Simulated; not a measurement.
# CuCl2 under changes of volume

One of the cells (29.413 Å³/atom); the others are scaled copies at fixed shape and fractional positions:

```
Cu Cl
1.0
     4.52065    0.00000    0.00000
     0.00000    4.52065    0.00000
     0.00000    0.00000    4.31771
Cu Cl
1 2
Direct
  0.00000 0.00000 0.00000
  0.00000 0.50000 0.00000
  0.50000 0.00000 0.00000
```

Measurements of this composition are mostly on another form, of space group No. 12.

* Program: an electronic-structure code
* Functional: r2SCAN
* Potentials or basis: built-in PAW
* Cutoff: 500 eV (not typed: the program's choice for these potentials)
* k mesh: 6 × 6 × 6
* Occupations: fermi-dirac, width 0.05 eV
* Spin: no spin polarisation

```tsv
volume (Å³/atom)	energy over the lowest point (meV/atom)	pressure (GPa)
27.648	?	?
28.236	1.18	0.8
28.824	0.00	-0.1
29.413	1.70	-0.8
30.001	5.96	-1.5
30.589	12.48	-2.0
31.177	21.01	-2.5
```

Question: What does the run at 27.648 Å³/atom give?

Answer: Energy over the lowest point 5.60 meV/atom; pressure 1.7 GPa.

Worked out: A Birch-Murnaghan fit of order 3 (a polynomial in V^(-2/3)) to the other rows has its minimum at 28.76 Å³/atom with B0 = V·E''(V) = 39 GPa and B' = 4.9 at fixed shape and positions, which overstates the stiffness. It gives 5.61 meV/atom at 27.648 Å³/atom, against the run's 5.60, and -dE/dV = 1.7 GPa, against 1.7.

Energies are extrapolated to zero smearing.

Caveats: an odd number of electrons without spin polarisation forces a metal; a magnetic or distorted state may lie lower; the run has no spin polarisation; the PAW data sets come from PBE, with cores solved anew for the run's functional, which leaves a small shift of forces and pressure.

Timing: 7 timed runs behind this (r2SCAN single point; inputs of 3 atoms) took 5.2 to 7.3 s of wall time each (median 6.6 s), on 2 threads of Arm Neoverse V2. Launch command: `dft run input.yaml --threads 2 --pin off --max-ram 5632MiB --backend cpu --events-out ev --progress --plain --runs-dir out`. The hosts were shared, so the times are rough. The program was a development build.
